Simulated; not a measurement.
# SrAl₂SiN₂O₃ — ¹⁷O NMR of the central transition

Cell: a computed structure from the Materials Project (it need not be an observed phase).

```cif
data_SrAl2SiN2O3
_symmetry_space_group_name_H-M 'P2_12_12_1'
_symmetry_Int_Tables_number 19
_cell_length_a 4.9796
_cell_length_b 8.1287
_cell_length_c 11.4330
_cell_angle_alpha 90.000
_cell_angle_beta 90.000
_cell_angle_gamma 90.000
loop_
_atom_site_label
_atom_site_type_symbol
_atom_site_symmetry_multiplicity
_atom_site_Wyckoff_symbol
_atom_site_fract_x
_atom_site_fract_y
_atom_site_fract_z
Sr Sr 4 a 0.5112 0.0407 0.1624
Al5 Al 4 a 0.4996 0.6637 0.6613
Al7 Al 4 a 0.9889 0.5283 0.5428
Si Si 4 a 0.9942 0.7017 0.0746
N17 N 4 a 0.2942 0.1574 0.5067
N19 N 4 a 0.3355 0.4818 0.5936
O25 O 4 a 0.6487 0.3689 0.1679
O28 O 4 a 0.1254 0.2913 0.3038
O30 O 4 a 0.0439 0.1522 0.0833
```

One atom of each set is listed.

Computed with an electronic-structure code: DFT, PBE, plane waves and PAW, scalar-relativistic, 420 eV cutoff, Γ-centred 5×3×2 k-points, Fermi–Dirac smearing 0.02 eV.

¹⁷O has I = 5/2 and Q = -25.58 mb (Pyykkö 2018); at 14.1 T its Larmor frequency is ν₀ = 81.4 MHz. Only the quadrupole interaction is simulated: positions count from each site's isotropic chemical shift, and J coupling is left out, as are shift anisotropy and dipolar coupling, which fast spinning averages.

Q: What does the ¹⁷O spectrum (fast magic-angle spinning) show for each site?

A: 

```json
{"site": "O25", "first shell": "2 Al at 1.77–1.79 Å, angle 114°; also 2 Sr at 2.52–2.75 Å", "C_Q (MHz)": "-1.20", "η": "0.79", "P_Q (MHz)": "1.31", "δ_QIS (ppm)": "-1.56", "breadth (kHz)": "0.289"}
{"site": "O28", "first shell": "1 Si at 1.68 Å, 1 Al at 1.78 Å, angle 136°; also 2 Sr at 2.74–3.23 Å", "C_Q (MHz)": "-3.66", "η": "0.30", "P_Q (MHz)": "3.72", "δ_QIS (ppm)": "-12.5", "breadth (kHz)": "2.33"}
{"site": "O30", "first shell": "2 Al at 1.76–1.77 Å, angle 153°; also 2 Sr at 2.66–2.95 Å", "C_Q (MHz)": "-1.95", "η": "0.66", "P_Q (MHz)": "2.08", "δ_QIS (ppm)": "-3.93", "breadth (kHz)": "0.738"}
```

δ_QIS = −(ν_Q²/30ν₀²)[I(I+1) − 3/4](1 + η²/3) × 10⁶ ppm with ν_Q = 3|C_Q|/[2I(2I−1)]; it falls as 1/B₀² in ppm, and the breadth as 1/B₀ in kHz.

Hardware: 1 thread of Arm Neoverse V2 (aarch64; 32 cores open to the job, memory cap 2.5 GiB, no GPU), a shared host with a load of 0.8 a core. Wall time 2.4 min, CPU time 2.4 min, peak memory 1.1 GiB.
